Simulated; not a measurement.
# ScGa26P27: frames of a relaxation, Sc_Ga, charge +0, atoms relaxed at the host's cell

Computed with a plane-wave PAW code (scalar-relativistic, PAW set soft_2): PBE, no spin polarisation, 420 eV cutoff, k-mesh 2×2×2.

Positions in Å and forces in eV/Å; free energies count from the last frame.

```
54
Lattice="-8.258 -8.258 0.000 -8.258 0.000 -8.258 0.000 -8.258 -8.258" Properties=species:S:1:pos:R:3:forces:R:3 pbc="T T T" step=1 dE=0.415eV
Sc  -11.010   -8.258   -8.258    0.000    0.000    0.000
Ga   -8.258   -5.505   -8.258    0.054    0.054    0.046
Ga  -13.763  -11.010   -8.258   -0.054   -0.054    0.046
Ga   -8.258   -8.258   -5.505    0.054    0.046    0.054
Ga   -5.505   -5.505   -5.505    0.000    0.000    0.000
Ga  -11.010  -11.010   -5.505   -0.046   -0.054    0.054
Ga  -13.763   -8.258  -11.010   -0.054    0.046   -0.054
Ga  -11.010   -5.505  -11.010   -0.046    0.054   -0.054
Ga  -16.515  -11.010  -11.010    0.002   -0.002   -0.002
Ga  -11.010   -5.505   -5.505    0.046    0.054    0.054
Ga   -8.258   -2.753   -5.505    0.000    0.000    0.000
Ga  -13.763   -8.258   -5.505   -0.054   -0.046    0.054
Ga   -8.258   -5.505   -2.753    0.000    0.000    0.000
Ga   -5.505   -2.753   -2.753    0.000    0.000    0.000
Ga  -11.010   -8.258   -2.753    0.000    0.000    0.005
Ga  -13.763   -5.505   -8.258   -0.054    0.054   -0.046
Ga  -11.010   -2.753   -8.258    0.000    0.005    0.000
Ga  -16.515   -8.258   -8.258   -0.005    0.000    0.000
Ga  -11.010  -11.010  -11.010    0.046   -0.054   -0.054
Ga   -8.258   -8.258  -11.010    0.054   -0.046   -0.054
Ga  -13.763  -13.763  -11.010   -0.002    0.002   -0.002
Ga   -8.258  -11.010   -8.258    0.054   -0.054   -0.046
Ga   -5.505   -8.258   -8.258    0.005    0.000    0.000
Ga  -11.010  -13.763   -8.258    0.000   -0.005    0.000
Ga  -13.763  -11.010  -13.763   -0.002   -0.002    0.002
Ga  -11.010   -8.258  -13.763    0.000    0.000   -0.005
Ga  -16.515  -13.763  -13.763    0.002    0.002    0.002
P    -9.634   -9.634   -9.634    0.976   -0.976   -0.976
P    -6.881   -6.881   -9.634   -0.003   -0.001    0.001
P   -12.387  -12.387   -9.634    0.001    0.003    0.001
P    -6.881   -9.634   -6.881   -0.003    0.001   -0.001
P    -4.129   -6.881   -6.881   -0.001    0.001    0.001
P    -9.634  -12.387   -6.881   -0.001    0.003   -0.001
P   -12.387   -9.634  -12.387    0.001    0.001    0.003
P    -9.634   -6.881  -12.387   -0.001   -0.001    0.003
P   -15.139  -12.387  -12.387    0.000    0.000    0.000
P    -9.634   -6.881   -6.881    0.976    0.976    0.976
P    -6.881   -4.129   -6.881    0.000    0.000   -0.044
P   -12.387   -9.634   -6.881   -0.976   -0.976    0.976
P    -6.881   -6.881   -4.129    0.000   -0.044    0.000
P    -4.129   -4.129   -4.129    0.044    0.000    0.000
P    -9.634   -9.634   -4.129   -0.001    0.001   -0.003
P   -12.387   -6.881   -9.634   -0.976    0.976   -0.976
P    -9.634   -4.129   -9.634   -0.001   -0.003    0.001
P   -15.139   -9.634   -9.634    0.003    0.001    0.001
P    -9.634  -12.387  -12.387   -0.044    0.000    0.000
P    -6.881   -9.634  -12.387    0.000    0.044    0.000
P   -12.387  -15.139  -12.387    0.001   -0.001   -0.003
P    -6.881  -12.387   -9.634    0.000    0.000    0.044
P    -4.129   -9.634   -9.634   -0.001   -0.001   -0.001
P    -9.634  -15.139   -9.634    0.001    0.001   -0.001
P   -12.387  -12.387  -15.139    0.001   -0.003   -0.001
P    -9.634   -9.634  -15.139    0.001   -0.001    0.001
P   -15.139  -15.139  -15.139    0.003   -0.001   -0.001
```

```
54
Lattice="-8.258 -8.258 0.000 -8.258 0.000 -8.258 0.000 -8.258 -8.258" Properties=species:S:1:pos:R:3:forces:R:3 pbc="T T T" step=2 dE=0.017eV
Sc  -11.010   -8.258   -8.258    0.000    0.000    0.000
Ga   -8.232   -5.479   -8.263   -0.060   -0.060    0.093
Ga  -13.789  -11.036   -8.263    0.060    0.060    0.093
Ga   -8.232   -8.263   -5.479   -0.060    0.093   -0.060
Ga   -5.502   -5.508   -5.508    0.011   -0.011   -0.011
Ga  -11.004  -11.036   -5.479   -0.093    0.060   -0.060
Ga  -13.789   -8.263  -11.036    0.060    0.093    0.060
Ga  -11.004   -5.479  -11.036   -0.093   -0.060    0.060
Ga  -16.514  -11.012  -11.012   -0.026    0.026    0.026
Ga  -11.016   -5.479   -5.479    0.093   -0.060   -0.060
Ga   -8.261   -2.750   -5.508   -0.011    0.011   -0.011
Ga  -13.789   -8.252   -5.479    0.060   -0.093   -0.060
Ga   -8.261   -5.508   -2.750   -0.011   -0.011    0.011
Ga   -5.502   -2.750   -2.750    0.011    0.011    0.011
Ga  -11.010   -8.258   -2.751    0.000    0.000   -0.012
Ga  -13.789   -5.479   -8.252    0.060   -0.060   -0.093
Ga  -11.010   -2.751   -8.258    0.000   -0.012    0.000
Ga  -16.516   -8.258   -8.258    0.012    0.000    0.000
Ga  -11.016  -11.036  -11.036    0.093    0.060    0.060
Ga   -8.232   -8.252  -11.036   -0.060   -0.093    0.060
Ga  -13.765  -13.761  -11.012    0.026   -0.026    0.026
Ga   -8.232  -11.036   -8.252   -0.060    0.060   -0.093
Ga   -5.504   -8.258   -8.258   -0.012    0.000    0.000
Ga  -11.010  -13.764   -8.258    0.000    0.012    0.000
Ga  -13.765  -11.012  -13.761    0.026    0.026   -0.026
Ga  -11.010   -8.258  -13.764    0.000    0.000    0.012
Ga  -16.514  -13.761  -13.761   -0.026   -0.026   -0.026
P    -9.557   -9.711   -9.711   -0.023    0.023    0.023
P    -6.876   -6.879   -9.636   -0.027    0.001   -0.001
P   -12.389  -12.392   -9.636   -0.001    0.027   -0.001
P    -6.876   -9.636   -6.879   -0.027   -0.001    0.001
P    -4.127   -6.883   -6.883   -0.008    0.008    0.008
P    -9.632  -12.392   -6.879    0.001    0.027    0.001
P   -12.389   -9.636  -12.392   -0.001   -0.001    0.027
P    -9.632   -6.879  -12.392    0.001    0.001    0.027
P   -15.139  -12.387  -12.387    0.000    0.000    0.000
P    -9.557   -6.805   -6.805   -0.023   -0.023   -0.023
P    -6.881   -4.129   -6.867    0.000    0.000   -0.151
P   -12.463   -9.711   -6.805    0.023    0.023   -0.023
P    -6.881   -6.867   -4.129    0.000   -0.151    0.000
P    -4.143   -4.129   -4.129    0.151    0.000    0.000
P    -9.632   -9.636   -4.123    0.001   -0.001   -0.027
P   -12.463   -6.805   -9.711    0.023   -0.023    0.023
P    -9.632   -4.123   -9.636    0.001   -0.027   -0.001
P   -15.145   -9.636   -9.636    0.027   -0.001   -0.001
P    -9.619  -12.387  -12.387   -0.151    0.000    0.000
P    -6.881   -9.648  -12.387    0.000    0.151    0.000
P   -12.389  -15.137  -12.381   -0.001    0.001   -0.027
P    -6.881  -12.387   -9.648    0.000    0.000    0.151
P    -4.127   -9.632   -9.632   -0.008   -0.008   -0.008
P    -9.636  -15.141   -9.632    0.008    0.008   -0.008
P   -12.389  -12.381  -15.137   -0.001   -0.027    0.001
P    -9.636   -9.632  -15.141    0.008   -0.008    0.008
P   -15.145  -15.137  -15.137    0.027    0.001    0.001
```

```
54
Lattice="-8.258 -8.258 0.000 -8.258 0.000 -8.258 0.000 -8.258 -8.258" Properties=species:S:1:pos:R:3:forces:R:3 pbc="T T T" step=4 dE=0.000eV
Sc  -11.010   -8.258   -8.258    0.000    0.000    0.000
Ga   -8.240   -5.487   -8.257    0.001    0.001    0.002
Ga  -13.781  -11.028   -8.257   -0.001   -0.001    0.002
Ga   -8.240   -8.257   -5.487    0.001    0.002    0.001
Ga   -5.503   -5.507   -5.507    0.001   -0.001   -0.001
Ga  -11.011  -11.028   -5.487   -0.002   -0.001    0.001
Ga  -13.781   -8.257  -11.028   -0.001    0.002   -0.001
Ga  -11.011   -5.487  -11.028   -0.002    0.001   -0.001
Ga  -16.516  -11.009  -11.009    0.002   -0.002   -0.002
Ga  -11.010   -5.487   -5.487    0.002    0.001    0.001
Ga   -8.260   -2.750   -5.507   -0.001    0.001   -0.001
Ga  -13.781   -8.258   -5.487   -0.001   -0.002    0.001
Ga   -8.260   -5.507   -2.750   -0.001   -0.001    0.001
Ga   -5.503   -2.750   -2.750    0.001    0.001    0.001
Ga  -11.010   -8.258   -2.754    0.000    0.000    0.000
Ga  -13.781   -5.487   -8.258   -0.001    0.001   -0.002
Ga  -11.010   -2.754   -8.258    0.000    0.000    0.000
Ga  -16.514   -8.258   -8.258    0.000    0.000    0.000
Ga  -11.010  -11.028  -11.028    0.002   -0.001   -0.001
Ga   -8.240   -8.258  -11.028    0.001   -0.002   -0.001
Ga  -13.762  -13.764  -11.009   -0.002    0.002   -0.002
Ga   -8.240  -11.028   -8.258    0.001   -0.001   -0.002
Ga   -5.506   -8.258   -8.258    0.000    0.000    0.000
Ga  -11.010  -13.762   -8.258    0.000    0.000    0.000
Ga  -13.762  -11.009  -13.764   -0.002   -0.002    0.002
Ga  -11.010   -8.258  -13.762    0.000    0.000    0.000
Ga  -16.516  -13.764  -13.764    0.002    0.002    0.002
P    -9.561   -9.706   -9.706    0.000    0.000    0.000
P    -6.882   -6.881   -9.635    0.001   -0.001    0.001
P   -12.387  -12.386   -9.635    0.001   -0.001    0.001
P    -6.882   -9.635   -6.881    0.001    0.001   -0.001
P    -4.128   -6.882   -6.882    0.000    0.000    0.000
P    -9.633  -12.386   -6.881   -0.001   -0.001   -0.001
P   -12.387   -9.635  -12.386    0.001    0.001   -0.001
P    -9.633   -6.881  -12.386   -0.001   -0.001   -0.001
P   -15.139  -12.387  -12.387    0.000    0.000    0.000
P    -9.561   -6.809   -6.809    0.000    0.000    0.000
P    -6.881   -4.129   -6.880    0.000    0.000   -0.001
P   -12.459   -9.706   -6.809    0.000    0.000    0.000
P    -6.881   -6.880   -4.129    0.000   -0.001    0.000
P    -4.130   -4.129   -4.129    0.001    0.000    0.000
P    -9.633   -9.635   -4.129   -0.001    0.001    0.001
P   -12.459   -6.809   -9.706    0.000    0.000    0.000
P    -9.633   -4.129   -9.635   -0.001    0.001    0.001
P   -15.139   -9.635   -9.635   -0.001    0.001    0.001
P    -9.632  -12.387  -12.387   -0.001    0.000    0.000
P    -6.881   -9.635  -12.387    0.000    0.001    0.000
P   -12.387  -15.138  -12.387    0.001   -0.001    0.001
P    -6.881  -12.387   -9.635    0.000    0.000    0.001
P    -4.128   -9.633   -9.633    0.000    0.000    0.000
P    -9.635  -15.140   -9.633    0.000    0.000    0.000
P   -12.387  -12.387  -15.138    0.001    0.001   -0.001
P    -9.635   -9.633  -15.140    0.000    0.000    0.000
P   -15.139  -15.138  -15.138   -0.001   -0.001   -0.001
```

Time and hardware: 4 timed runs behind this (inputs of 2 to 54 atoms) needed 0.99 to 68 s of wall time each, on 8 threads of Arm Neoverse V1. For example: PBE cell relaxation (2 atoms), 1.6 s; PBE single point (54 atoms), 14 s; PBE relaxation (54 atoms), 68 s. Launch command: `dft run input.yaml --threads 8 --pin off --max-ram 16384MiB --backend cpu --events-out ev --progress --plain --runs-dir out`. The times give a sense of scale, and aren't a controlled comparison. The machines were shared with other jobs. The program was a development build.
